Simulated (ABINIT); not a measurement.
Here is an ABINIT 10.8.3 (patched build) calculation.

Contents of run.abi:

```
pp_dirpath "./"
pseudos "Os.GGA_PBE-JTH.xml, Si.GGA_PBE-JTH.xml"

acell 5.5516166219 5.5516166219 5.5516166219
rprim
     1.0000000000     0.0000000000     0.0000000000
     0.0000000000     1.0000000000     0.0000000000
     0.0000000000     0.0000000000     1.0000000000
ntypat 2
znucl 76 14
natom 2
typat 1 2
xcart
     0.0102851993    -0.0348568665     0.0707478347
     1.4817825803     1.4316903401     1.4647199018 Angstrom
chkprim 0
chksymtnons 0
tolsym 1.0e-6

ecut 15.0
pawecutdg 30.0

kptopt 1
ngkpt 9 9 9
nshiftk 1
shiftk 0.0 0.0 0.0

ixc 11

nband 10
occopt 3
tsmear 0.05 eV

nstep 100
tolvrs 1.0e-9

iomode 3
prtwf 0
prtden 0
prteig 0
prtebands 0
enunit 2
```

Potentials or basis: JTH PAW PBE v2.0.

Run with:

```console
$ abinit run.abi > log 2>&1
```

(1) What does it give for the band gap on the k mesh?

(2) What does it give for the largest force?

(3) Estimate the pressure.

Results:

(1) none (metal or under the smearing width).

(2) 0.438 eV/Å.

(3) 7.2 GPa.

The PBE single point behind this (2 atoms in its input) took 37 s on one thread of Intel Xeon 6975P-C (Granite Rapids). The host was shared, so the time is rough.
